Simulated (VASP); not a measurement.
# Ag2O (Pn-3m) in VASP: a series of runs

Aim: see how the results for Ag2O move with the level of theory and the settings. Levels: r2SCAN, PBE. Tasks: band structure, relaxation of the atoms.

All numbers are computed with VASP 6.6.1; they aren't measurements. Logs are shortened: lines on timing, memory, paths and dates and some standing lists are left out, and cuts for length are marked.

## (1) The structure

It takes space group Pn-3m (No. 224, cubic). Conventional cell: a = 4.718 Å, b = 4.718 Å, c = 4.718 Å, α = 90.00°, β = 90.00°, γ = 90.00°. Ag (site symmetry -3m) is surrounded by 2 O at 2.04 Å. O (site symmetry -43m) has 4 Ag at 2.04 Å as nearest neighbours.

## (2) Band structure, r2SCAN

INCAR reads:

```
SYSTEM = Ag2O
PREC = Normal
ENCUT = 520
EDIFF = 1E-6
ISMEAR = -1
SIGMA = 0.05
LREAL = .FALSE.
LASPH = .TRUE.
NELM = 60
ALGO = Normal
ISIF = 2
LWAVE = .FALSE.
LCHARG = .FALSE.
LMAXMIX = 4
METAGGA = R2SCAN
LMIXTAU = .TRUE.
NBANDS = 52
```

KPOINTS reads:

```
Automatic mesh
0
G
  5 5 5
  0 0 0
```

POSCAR reads:

```
Ag2O
1.0
    4.7180000000      0.0000000000      0.0000000000
    0.0000000000      4.7180000000      0.0000000000
    0.0000000000      0.0000000000      4.7180000000
Ag O
4 2
Direct
    0.7500000000      0.2500000000      0.7500000000
    0.7500000000      0.7500000000      0.2500000000
    0.2500000000      0.7500000000      0.7500000000
    0.2500000000      0.2500000000      0.2500000000
    0.5000000000      0.5000000000      0.5000000000
    0.0000000000      0.0000000000      0.0000000000
```

KPOINTS_OPT reads:

```
path GXMGRX,MR
10
line-mode
reciprocal
 0.0000000000  0.0000000000  0.0000000000  G
 0.0000000000  0.5000000000  0.0000000000  X

 0.0000000000  0.5000000000  0.0000000000  X
 0.5000000000  0.5000000000  0.0000000000  M

 0.5000000000  0.5000000000  0.0000000000  M
 0.0000000000  0.0000000000  0.0000000000  G

 0.0000000000  0.0000000000  0.0000000000  G
 0.5000000000  0.5000000000  0.5000000000  R

 0.5000000000  0.5000000000  0.5000000000  R
 0.0000000000  0.5000000000  0.0000000000  X

 0.5000000000  0.5000000000  0.0000000000  M
 0.5000000000  0.5000000000  0.5000000000  R
```

Potentials or basis: VASP PAW PBE potentials, release 64 (Ag, O).

The run is started by

```console
$ cat potpaw_PBE.64/Ag/POTCAR potpaw_PBE.64/O/POTCAR > POTCAR
$ mpirun -np 1 vasp_std > vasp.out
```

OUTCAR:

```text
SYSTEM = Ag2O
   PREC = Normal
   ENCUT = 520
   EDIFF = 1E-6
   ISMEAR = -1
   LREAL = .FALSE.
   LASPH = .TRUE.
   NELM = 60
   ISIF = 2
   METAGGA = R2SCAN

 ion  position               nearest neighbor table
   1  0.750  0.250  0.750-   5 2.04   6 2.04   4 3.34   2 3.34   3 3.34   2 3.34   4 3.34   2 3.34
                             3 3.34   2 3.34   3 3.34   4 3.34   4 3.34   3 3.34
   2  0.750  0.750  0.250-   5 2.04   6 2.04   4 3.34   1 3.34   3 3.34   1 3.34   3 3.34   1 3.34
                             4 3.34   1 3.34   3 3.34   4 3.34   3 3.34   4 3.34
   3  0.250  0.750  0.750-   5 2.04   6 2.04   4 3.34   1 3.34   2 3.34   2 3.34   4 3.34   1 3.34
                             4 3.34   4 3.34   1 3.34   2 3.34   2 3.34   1 3.34
   4  0.250  0.250  0.250-   5 2.04   6 2.04   3 3.34   1 3.34   2 3.34   1 3.34   3 3.34   2 3.34
                             3 3.34   3 3.34   1 3.34   2 3.34   1 3.34   2 3.34
   5  0.500  0.500  0.500-   1 2.04   2 2.04   3 2.04   4 2.04
   6  0.000  0.000  0.000-   1 2.04   2 2.04   3 2.04   4 2.04

  LATTYP: Found a simple cubic cell.
 ALAT       =     4.7180000000

  Lattice vectors:

 A1 = (   4.7180000000,   0.0000000000,   0.0000000000)
 A2 = (   0.0000000000,   4.7180000000,   0.0000000000)
 A3 = (   0.0000000000,   0.0000000000,   4.7180000000)

Analysis of symmetry for initial positions (statically):
=====================================================================
 Subroutine PRICEL returns:
 Original cell was already a primitive cell.

 Routine SETGRP: Setting up the symmetry group for a
 simple cubic supercell.

 Subroutine GETGRP returns: Found 48 space group operations
 (whereof 24 operations were pure point group operations)
 out of a pool of 48 trial point group operations.

The static configuration has the point symmetry T_d .
 The point group associated with its full space group is O_h .

Analysis of symmetry for dynamics (positions and initial velocities):
=====================================================================
 Subroutine PRICEL returns:
 Original cell was already a primitive cell.

 Routine SETGRP: Setting up the symmetry group for a
 simple cubic supercell.

 Subroutine GETGRP returns: Found 48 space group operations
 (whereof 24 operations were pure point group operations)
 out of a pool of 48 trial point group operations.

The dynamic configuration has the point symmetry T_d .
 The point group associated with its full space group is O_h .

 Subroutine INISYM returns: Found 48 space group operations
 (whereof 24 operations are pure point group operations),
 and found     1 'primitive' translations

----------------------------------------------------------------------------------------

                                     Primitive cell

  volume of cell :     105.0204

  direct lattice vectors                    reciprocal lattice vectors
     4.718000000  0.000000000  0.000000000     0.211954218  0.000000000  0.000000000
     0.000000000  4.718000000  0.000000000     0.000000000  0.211954218  0.000000000
     0.000000000  0.000000000  4.718000000     0.000000000  0.000000000  0.211954218

  length of vectors
     4.718000000  4.718000000  4.718000000     0.211954218  0.211954218  0.211954218

  position of ions in fractional coordinates (direct lattice)
     0.750000000  0.250000000  0.750000000
     0.750000000  0.750000000  0.250000000
     0.250000000  0.750000000  0.750000000
     0.250000000  0.250000000  0.250000000
     0.500000000  0.500000000  0.500000000
     0.000000000  0.000000000  0.000000000

  ion indices of the primitive-cell ions
   primitive index   ion index
                 1           1
                 2           2
                 3           3
                 4           4
                 5           5
                 6           6

----------------------------------------------------------------------------------------

 KPOINTS: Automatic mesh

Automatic generation of k-mesh.
 Grid dimensions read from file:
 generate k-points for:    5    5    5

 Generating k-lattice:

  Cartesian coordinates                     Fractional coordinates (reciprocal lattice)
     0.042390844  0.000000000  0.000000000     0.200000000  0.000000000  0.000000000
     0.000000000  0.042390844  0.000000000     0.000000000  0.200000000  0.000000000
     0.000000000  0.000000000  0.042390844     0.000000000  0.000000000  0.200000000

  Length of vectors
     0.042390844  0.042390844  0.042390844

  Shift w.r.t. Gamma in fractional coordinates (k-lattice)
     0.000000000  0.000000000  0.000000000

 Subroutine IBZKPT returns following result:
 ===========================================

 Found     10 irreducible k-points:

 Following reciprocal coordinates:
            Coordinates               Weight
  0.000000  0.000000  0.000000      1.000000
  0.200000  0.000000  0.000000      6.000000
  0.400000  0.000000  0.000000      6.000000
  0.200000  0.200000  0.000000     12.000000
  0.400000  0.200000  0.000000     24.000000
  0.400000  0.400000  0.000000     12.000000
  0.200000  0.200000  0.200000      8.000000
  0.400000  0.200000  0.200000     24.000000
  0.400000  0.400000  0.200000     24.000000
  0.400000  0.400000  0.400000      8.000000
   k-points           NKPTS =     10   k-points in BZ     NKDIM =     10   number of bands    NBANDS=     52
   number of dos      NEDOS =    301   number of ions     NIONS =      6
   total plane-waves  NPLWV =  21952
   dimension x,y,z NGX =    28 NGY =   28 NGZ =   28
   dimension x,y,z NGXF=    56 NGYF=   56 NGZF=   56
   ions per type =               4   2
   NGX,Y,Z   is equivalent  to a cutoff of   9.87,  9.87,  9.87 a.u.
   NGXF,Y,Z  is equivalent  to a cutoff of  19.73, 19.73, 19.73 a.u.
 SYSTEM =  Ag2O
   PREC   = normal    normal or accurate (medium, high low for compatibility)
   ISTART =      0    job   : 0-new  1-cont  2-samecut
   ICHARG =      2    charge: 1-file 2-atom 10-const
   ISPIN  =      1    spin polarized calculation?
   LNONCOLLINEAR =      F non collinear calculations
   LSORBIT =      F    spin-orbit coupling
   LASPH  =      T    aspherical Exc in radial PAW
   ENCUT  =  520.0 eV  38.22 Ry    6.18 a.u.   8.77  8.77  8.77*2*pi/ulx,y,z
   NELM   =     60;   NELMIN=  2; NELMDL= -5     # of ELM steps
   EDIFF  = 0.1E-05   stopping-criterion for ELM
   LREAL  =      F    real-space projection
   EDIFFG = 0.1E-04   stopping-criterion for IOM
   NSW    =      0    number of steps for IOM
   IBRION =     -1    ionic relax: 0-MD 1-quasi-New 2-CG
   NFREE  =      0    steps in history (QN), initial steepest desc. (CG)
   ISIF   =      2    stress and relaxation
   ISYM   =      2    0-nonsym 1-usesym 2-fastsym
   POTIM  = 0.5000    time-step for ionic-motion
   TEBEG  =    0.0;   TEEND  =   0.0 temperature during run
   PSTRESS=    0.0 pullay stress
   NELECT =      56.0000    total number of electrons
   NUPDOWN=      -1.0000    fix difference up-down
   EMIN   =  10.00;   EMAX   =-10.00  energy-range for DOS
   EFERMI =   0.00;   METHOD = LEGACY
   ISMEAR =    -1;   SIGMA  =   0.05  broadening in eV -4-tet -1-fermi 0-gaus
   EFERMI_NEDOS =   21; number of points for ismear=-14 and -15
   IALGO  =     38    algorithm
   IMIX   =      4    mixing-type and parameters
     AMIX     =   0.40;   BMIX     =  1.00
     AMIX_MAG =   1.60;   BMIX_MAG =  1.00
  volume/ion in A,a.u.               =      17.50       118.12
  Fermi-wavevector in a.u.,A,eV,Ry     =   1.327536  2.508679 23.978245  1.762351
  Thomas-Fermi vector in A             =   2.456841
   LORBIT       =      0    0 simple, 1 ext, 2 COOP (PROOUT), +10 PAW based schemes
   METAGGA = R2SCAN    functional components
   LHFCALC =     F    Hartree Fock is set to
   AEXX    =    0.0000 exact exchange contribution
   IVDW    =     0    specifies the selected vdW correction
   LEPSILON=     F    determine dielectric tensor
   LRPA    =     F    only Hartree local field effects (RPA)
 non-spin polarized calculation
  energy-cutoff  :      520.00
  volume of cell :      105.02
 maximum number of plane-waves:      2854
   NGX = 17   NGY = 17   NGZ = 17

 number of electron      56.0000059 magnetization

 Free energy of the ion-electron system (eV)
  ---------------------------------------------------
  ext. energy  EPLUGINS =         0.00000000
  ---------------------------------------------------
  free energy    TOTEN  =       -98.33488513 eV

  energy without entropy =      -98.33407584  energy(sigma->0) =      -98.33448048

 E-fermi :   4.6749     XC(G=0): -11.1070

 val. band max:        4.5002311344   @ k =   0.0000   0.0000   0.0000
 cond. band min:       4.7736706930   @ k =   0.0000   0.0000   0.0000
 fundamental gap:      0.2734395586
 Fermi energy:         4.6748921761

 k-point     1 :       0.0000    0.0000    0.0000
  band No.  band energies     occupation
      1     -15.4754      2.00000
      2     -14.7951      2.00000
      3      -2.5603      2.00000
      4      -2.5603      2.00000
      5      -2.5603      2.00000
      6      -0.1928      2.00000
[... 32 lines left out ...]
     39      17.2582      0.00000
     40      17.2582      0.00000

 k-point     2 :       0.2000    0.0000    0.0000
  band No.  band energies     occupation
      1     -15.4137      2.00000
      2     -14.8638      2.00000
      3      -2.4233      2.00000
      4      -2.4233      2.00000
      5      -2.3669      2.00000
      6      -0.2635      2.00000
[... 32 lines left out ...]
     39      16.8104      0.00000
     40      17.3605      0.00000

 k-point     3 :       0.4000    0.0000    0.0000
  band No.  band energies     occupation
      1     -15.2491      2.00000
      2     -15.0393      2.00000
      3      -2.0953      2.00000
      4      -2.0953      2.00000
      5      -1.8250      2.00000
      6      -1.0465      2.00000
[... 250 lines left out ...]
 k-point     9 :       0.4000    0.4000    0.2000
  band No.  band energies     occupation
      1     -15.2970      2.00000
      2     -14.9749      2.00000
      3      -2.2788      2.00000
      4      -2.2295      2.00000
      5      -1.9427      2.00000
      6      -0.8594      2.00000
[... 32 lines left out ...]
     39      16.8763      0.00000
     40      17.3531      0.00000

 k-point    10 :       0.4000    0.4000    0.4000
  band No.  band energies     occupation
      1     -15.3865      2.00000
      2     -14.8708      2.00000
      3      -2.3619      2.00000
      4      -2.3619      2.00000
      5      -2.2701      2.00000
      6      -0.3206      2.00000
[... 32 lines left out ...]
     39      17.8752      0.00000
     40      18.3652      0.00000
 [bands above 40 left out]

------------------------ aborting loop because EDIFF is reached ----------------------------------------

  FORCE on cell =-STRESS in cart. coord.  units (eV):
  Direction    XX          YY          ZZ          XY          YZ          ZX
  --------------------------------------------------------------------------------------
  -------------------------------------------------------------------------------------
  Total        1.3239155      1.3239155      1.3239155     -0.0000000     -0.0000000      0.0000000
  in kB       20.1974734     20.1974734     20.1974734     -0.0000000     -0.0000000      0.0000000
  external PRESSURE =      20.1974734 kB  Pullay stress =       0.0000000 kB

 VOLUME and BASIS-vectors are now :
 -----------------------------------------------------------------------------
  energy-cutoff  :      520.00
  volume of cell :      105.02
      direct lattice vectors                 reciprocal lattice vectors
     4.718000000  0.000000000  0.000000000     0.211954218  0.000000000  0.000000000
     0.000000000  4.718000000  0.000000000     0.000000000  0.211954218  0.000000000
     0.000000000  0.000000000  4.718000000     0.000000000  0.000000000  0.211954218

 POSITION                                       TOTAL-FORCE (eV/Angst)
 -----------------------------------------------------------------------------------
      3.53850      1.17950      3.53850         0.000000      0.000000     -0.000000
      3.53850      3.53850      1.17950        -0.000000      0.000000      0.000000
      1.17950      3.53850      3.53850         0.000000      0.000000     -0.000000
      1.17950      1.17950      1.17950        -0.000000     -0.000000      0.000000
      2.35900      2.35900      2.35900         0.000000     -0.000000     -0.000000
      0.00000      0.00000      0.00000         0.000000     -0.000000     -0.000000
 -----------------------------------------------------------------------------------
    total drift:                                0.000000      0.000000      0.000000

  FREE ENERGIE OF THE ION-ELECTRON SYSTEM (eV)
  ---------------------------------------------------
  free  energy   TOTEN  =       -98.3348851267 eV

  energy  without entropy=      -98.3340758397  energy(sigma->0) =      -98.33448048
```

Run time: 4 min. Hardware: 1 thread of Intel Xeon 6975P-C (Granite Rapids), shared host; peak memory 0.19 GiB.

What came out:

```yaml
Free_energy: -98.3349 eV
Pressure: 2.0 GPa
Band_gap_on_the_k_mesh: 0.27 eV, direct
Band_gap_along_the_path: 0.27 eV, direct
```

Levels at the corners of the path, in eV from the valence-band top:
| point | band 25 | band 26 | band 27 | band 28 | band 29 | band 30 | band 31 | band 32 |
| --- | --- | --- | --- | --- | --- | --- | --- | --- |
| Γ | -2.80 | 0.00 | 0.00 | 0.00 | 0.27 | 2.34 | 2.34 | 7.80 |
| X | -1.67 | -1.67 | -0.48 | -0.48 | 2.37 | 2.37 | 5.10 | 5.10 |
| X | -1.67 | -1.67 | -0.48 | -0.48 | 2.37 | 2.37 | 5.10 | 5.10 |
| M | -1.69 | -1.69 | -0.85 | -0.85 | 2.42 | 2.42 | 4.07 | 4.07 |
| M | -1.69 | -1.69 | -0.85 | -0.85 | 2.42 | 2.42 | 4.07 | 4.07 |
| Γ | -2.80 | 0.00 | 0.00 | 0.00 | 0.27 | 2.34 | 2.34 | 7.80 |
| Γ | -2.80 | 0.00 | 0.00 | 0.00 | 0.27 | 2.34 | 2.34 | 7.80 |
| R | -1.78 | -0.71 | -0.71 | -0.71 | 2.87 | 2.87 | 2.87 | 5.29 |
| R | -1.78 | -0.71 | -0.71 | -0.71 | 2.87 | 2.87 | 2.87 | 5.29 |
| X | -1.67 | -1.67 | -0.48 | -0.48 | 2.37 | 2.37 | 5.10 | 5.10 |
| M | -1.69 | -1.69 | -0.85 | -0.85 | 2.42 | 2.42 | 4.07 | 4.07 |
| R | -1.78 | -0.71 | -0.71 | -0.71 | 2.87 | 2.87 | 2.87 | 5.29 |

Caveat: the PAW data sets were made with another functional, which shifts forces and pressure a little.

## (3) Relaxation of the atoms, PBE, 16.13 Å³/atom (strain = -0.04)

INCAR reads:

```
SYSTEM = Ag2O
PREC = Accurate ; ENCUT = 520
EDIFF = 1E-7 ; ISMEAR = -1
SIGMA = 0.05 ; LREAL = .False.
LASPH = .True. ; NELM = 100
ALGO = Normal ; ISIF = 2
LWAVE = .False. ; LCHARG = .False.
GGA = PE ; IBRION = 2
NSW = 40 ; EDIFFG = -0.02
```

KPOINTS reads:

```
regular mesh
0
Gamma
  5 5 5
  0 0 0
```

POSCAR: that of step 2 with these lines changed.

```diff
@@ -2,4 +2,4 @@
 1.0
-    4.7180000000      0.0000000000      0.0000000000
-    0.0000000000      4.7180000000      0.0000000000
+    4.5292800000      0.0000000000      0.0000000000
+    0.0000000000      4.5292800000      0.0000000000
     0.0000000000      0.0000000000      4.7180000000
```

Potentials or basis: VASP PAW PBE potentials, release 64 (Ag, O).

The run is started by

```console
$ cat potpaw_PBE.64/Ag/POTCAR potpaw_PBE.64/O/POTCAR > POTCAR
$ mpirun -np 1 vasp_std > vasp.out
```

Run time: 43 s. Hardware: 1 thread of Intel Xeon Platinum 8559C (Emerald Rapids), shared host; peak memory 0.22 GiB.

The run converged. Its results:

```
Free energy             : -20.8995 eV
Pressure after relaxing : 14.1 GPa
Band gap on the k mesh  : 0.14 eV, direct
```

Caveat: the relaxation stopped at its first step, so nothing moved; an odd mesh through Γ misses points on the zone boundary, where band edges often lie.

## (4) Relaxation of the atoms, PBE, 16.81 Å³/atom (strain = -0.02)

INCAR is that of step 3.

KPOINTS is that of step 3.

POSCAR: that of step 3 with these lines changed.

```diff
@@ -2,4 +2,4 @@
 1.0
-    4.5292800000      0.0000000000      0.0000000000
-    0.0000000000      4.5292800000      0.0000000000
+    4.6236400000      0.0000000000      0.0000000000
+    0.0000000000      4.6236400000      0.0000000000
     0.0000000000      0.0000000000      4.7180000000
```

The run is started by

```console
$ cat potpaw_PBE.64/Ag/POTCAR potpaw_PBE.64/O/POTCAR > POTCAR
$ mpirun -np 1 vasp_std > vasp.out
```

It took 50 s on 1 thread of Intel Xeon Platinum 8559C (Emerald Rapids), shared host; peak memory 0.21 GiB.

Results (log left out):

| Property | Result |
| --- | --- |
| Free energy | -21.1910 eV |
| Pressure after relaxing | 9.0 GPa |
| Band gap on the k mesh | 0.08 eV, direct |

Caveat: the relaxation stopped at its first step, so nothing moved; an odd mesh through Γ misses points on the zone boundary, where band edges often lie.

## (5) The reference run

An earlier run on the cell as given: functional PBEsol; potentials or basis VASP PAW PBE potentials, release 64 (Ag, O); cutoff 520 eV; k mesh 6 × 6 × 6; occupations fermi-dirac, width 0.05 eV; no spin polarisation.

* Pressure: -0.8 GPa
* Band gap on the k mesh: none (metal or under the smearing width)
